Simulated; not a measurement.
Crystal: CsI.

```
CELL_PARAMETERS angstrom
0.00000 3.90508 3.90508
3.90508 0.00000 3.90508
3.90508 3.90508 0.00000
ATOMIC_POSITIONS crystal
Cs 0.00000 0.00000 0.00000
I 0.50000 0.50000 0.50000
```

The cell comes from a database or a generator and needn't be the stable form of this composition.

Base run:

- Program: an electronic-structure code
- Functional: PBE
- Potentials or basis: all-electron LAPW, scalar-relativistic
- Cutoff: 93 eV (chosen from the basis error)
- Basis error allowed: 0.001 eV/atom
- k mesh: 6 × 6 × 6
- Occupations: gaussian, width 0.02 eV
- Spin: no spin polarisation

Its results: band gap on the k mesh 3.90 eV, direct; pressure 0.2 GPa.

Task: The run is repeated on the same cell with these changes: functional from PBE to PBEsol; occupations from gaussian, width 0.02 eV to gaussian, width 0.05 eV. What comes out?

Result: Band gap on the k mesh 3.79 eV, direct; pressure -0.6 GPa.

Caveats: spin-orbit coupling is left out, which moves the levels of the heavy elements.

Wall times with 2 atoms in the input: PBEsol single point, 4 s; PBE single point, 4.1 s. They ran on one thread of Arm Neoverse V1. This isn't a like-for-like benchmark. The hosts were shared, so the times are rough. The program was a development build.
